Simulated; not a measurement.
A 10-atom cell of Cs2NaYF6 started from a crystallographic database at its r2SCAN geometry, run at 2 levels of theory. Calculated for a static, non-magnetic cell.

The PBE+SOC input:
```yaml
crystal:
  lattice:
    - [0.0, 4.5133764734, 4.5133764734]
    - [4.5133764734, 0.0, 4.5133764734]
    - [4.5133764734, 4.5133764734, 0.0]
  atoms:
    - { symbol: Cs, position: [0.25, 0.25, 0.25] }
    - { symbol: Cs, position: [0.75, 0.75, 0.75] }
    - { symbol: Na, position: [0.5, 0.5, 0.5] }
    - { symbol: "Y", position: [0.0, 0.0, 0.0] }
    - { symbol: F, position: [0.7589079953, 0.2410920047, 0.2410920047] }
    - { symbol: F, position: [0.2410920047, 0.7589079953, 0.2410920047] }
    - { symbol: F, position: [0.2410920047, 0.7589079953, 0.7589079953] }
    - { symbol: F, position: [0.7589079953, 0.2410920047, 0.7589079953] }
    - { symbol: F, position: [0.2410920047, 0.2410920047, 0.7589079953] }
    - { symbol: F, position: [0.7589079953, 0.7589079953, 0.2410920047] }
kpoints:
  mp_grid: { grid: [6, 6, 6] }
  band_path:
    path:
      - [0.0, 0.0, 0.0]
      - [0.5, 0.0, 0.5]
      - [0.625, 0.25, 0.625]
      - [0.375, 0.375, 0.75]
      - [0.5, 0.5, 0.5]
      - [0.5, 0.25, 0.75]
      - [-0.020833, -0.020833, 0.0]
    npoints: 1
hamiltonian:
  xc: pbe
scf:
  occupations: { method: fixed }
  n_extra_bands: 12
magnetization:
  noncollinear: true
  spin_orbit: true
output:
  forces: true
  stress: true
  eigenvalues: true
```

Main results, then, where recorded, the levels near the gap in eV from the Fermi energy (columns number the bands from 0), one row a point of the path (Γ, X, U, K, L, W, Γ–X (0.04)):
```
Crystal: 10 atoms, lattice volume = 183.880 Å³
Symmetry: 48 space group operations + 48 with time reversal
Magnetic group: BNS 225.117 (UNI 1619)
```
```
Basis set: ecut = 420 eV, 3647 PW (Γ)
k-points: 16 of 216
SCF 1 converged in 9 iterations: F = -21552.708061 eV  dr2 = 2.71e-8
Free energy (F): -21552.708061 eV
Fermi energy:    2.372355 eV
--- Forces (eV/Å), atoms counted from 1 ---
  atom   1  Cs      0.00000      0.00000      0.00000
  atom   2  Cs      0.00000      0.00000      0.00000
  atom   3  Na      0.00000      0.00000      0.00000
  atom   4  Y       0.00000      0.00000      0.00000
  atom   5  F       0.02987      0.00000      0.00000
  atom   6  F       0.00000      0.02987      0.00000
  atom   7  F     -0.02987      0.00000      0.00000
  atom   8  F       0.00000    -0.02987      0.00000
  atom   9  F       0.00000      0.00000      0.02987
  atom  10  F       0.00000      0.00000    -0.02987
--- Stress (GPa, compression-positive) ---
        2.145781       0.000000       0.000000
        0.000000       2.145781       0.000000
        0.000000       0.000000       2.145781
  P = ⅓ Tr σ = 2.1458 GPa (21.458 kbar)
```
```tsv
band_70	band_71	band_72	band_73	band_74	band_75	band_76	band_77	band_78	band_79	band_80	band_81	band_82	band_83	band_84	band_85
-0.036	-0.036	-0.012	-0.012	-0.012	-0.012	-0.005	-0.005	-0.005	-0.005	7.213	7.213	8.262	8.262	8.262	8.262
-0.263	-0.263	-0.245	-0.245	-0.199	-0.199	-0.163	-0.163	-0.025	-0.025	8.459	8.459	8.478	8.478	8.538	8.538
-0.253	-0.253	-0.245	-0.245	-0.231	-0.231	-0.180	-0.180	-0.040	-0.040	8.433	8.433	8.466	8.466	8.527	8.527
-0.253	-0.253	-0.245	-0.245	-0.231	-0.231	-0.180	-0.180	-0.040	-0.040	8.433	8.433	8.466	8.466	8.527	8.527
-0.210	-0.210	-0.171	-0.171	-0.146	-0.146	-0.104	-0.104	-0.095	-0.095	8.324	8.324	8.354	8.354	8.502	8.502
-0.333	-0.333	-0.315	-0.315	-0.274	-0.274	-0.091	-0.091	-0.083	-0.083	8.460	8.460	8.470	8.470	8.531	8.531
-0.037	-0.037	-0.016	-0.016	-0.014	-0.014	-0.005	-0.005	-0.003	-0.003	7.220	7.220	8.262	8.262	8.262	8.262
```

With PBE+SOC the valence top lies at Γ–L (0.33 of the way from Γ) and the conduction bottom at Γ, 7.21 eV higher; the smallest vertical gap, at Γ, is 7.22 eV. Least and direct gap differ so little that the kind isn't settled.

Task: Another run on the same cell gave
```
Basis set: ecut = 420 eV, 3647 PW (Γ)
k-points: 8 of 64
SCF 1 stopped early in 2 iterations: F = -21543.434508 eV  dr2 = 2.71e-5
SCF 2 stopped early in 6 iterations: F = -21553.747098 eV  dr2 = 2.90e-6
hybrid outer 1: dexx = +3.352e-2 eV, tail = 5.03e-5 eV
SCF 3 converged in 4 iterations: F = -21553.747788 eV  dr2 = 5.49e-9
hybrid outer 2: dexx = +1.551e-6 eV, tail = 3.87e-8 eV, Δε = 1.49e-3 eV, ΔF = 1.17e-2 eV/Å
SCF 4 converged in 2 iterations: F = -21553.747789 eV  dr2 = 5.21e-10
hybrid outer 3: dexx = +1.343e-9 eV, tail = 1.27e-9 eV, Δε = 6.79e-5 eV, ΔF = 2.66e-4 eV/Å
Free energy (F): -21553.747789 eV
Fermi energy:    0.324578 eV
--- Forces (eV/Å), atoms counted from 1 ---
  atom   1  Cs      0.00000      0.00000      0.00000
  atom   2  Cs      0.00000      0.00000      0.00000
  atom   3  Na      0.00000      0.00000      0.00000
  atom   4  Y       0.00000      0.00000      0.00000
  atom   5  F     -0.12081      0.00000      0.00000
  atom   6  F       0.00000    -0.12081      0.00000
  atom   7  F       0.12081      0.00000      0.00000
  atom   8  F       0.00000      0.12081      0.00000
  atom   9  F       0.00000      0.00000    -0.12081
  atom  10  F       0.00000      0.00000      0.12081
--- Stress (GPa, compression-positive) ---
        0.699399       0.000000       0.000000
        0.000000       0.699399       0.000000
        0.000000       0.000000       0.699399
  P = ⅓ Tr σ = 0.6994 GPa (6.994 kbar)
```
```tsv
band_35	band_36	band_37	band_38	band_39	band_40	band_41	band_42
-0.009	-0.009	0.000	0.000	0.000	10.062	11.173	11.173
-0.248	-0.248	-0.131	-0.131	-0.010	11.540	11.561	11.561
-0.244	-0.211	-0.196	-0.163	-0.006	11.494	11.534	11.567
-0.244	-0.211	-0.196	-0.163	-0.006	11.494	11.534	11.567
-0.143	-0.105	-0.105	-0.092	-0.092	11.369	11.369	11.565
-0.317	-0.301	-0.246	-0.058	-0.058	11.541	11.541	11.560
-0.013	-0.012	0.000	0.002	0.002	10.069	11.177	11.180
```
Which level of theory gave it?

Result: It is PBE0, judged by the exchange loop and the size of the gap (a near hybrid could fit too), on 4×4×4; the blocks that differ from the first input, but for the band path:
```yaml
kpoints:
  mp_grid: { grid: [4, 4, 4] }
hamiltonian:
  xc: pbe0
scf:
  occupations: { method: fixed }
  n_extra_bands: 6
```
(magnetization left out)
With PBE0 the valence top lies at Γ–X (0.04 of the way from Γ) and the conduction bottom at Γ, 10.060 eV higher; the smallest vertical gap, at Γ, is 10.062 eV. Least and direct gap differ so little that the kind isn't settled. With the atoms held, the mean pressure is +0.7 GPa (compression positive). The stress of a hybrid is loosely converged here.

The hybrids run on coarser meshes, which limits their stresses and small splittings of levels.

Totals of different functionals, or with and without spin-orbit coupling, can't be compared.

Only the levels marked +SOC include spin-orbit coupling.

Timing: 5 timed runs behind this (inputs of 10 atoms) took 7.1 to 51 s of wall time each (median 15 s), on 2 threads of AMD EPYC 7R13 (Zen 3), plus one NVIDIA H100 GPU for 2 of the runs. Among them: PBE band structure, 7.1 s on 2 threads; PBE relaxation, 15 s on 2 threads; r2SCAN relaxation, 16 s on 2 threads; PBE0 single point, 51 s on one NVIDIA H100 GPU, with 2 threads. Each time covers all that its run computed. The hosts were shared, so the times are rough. The program was a development build.
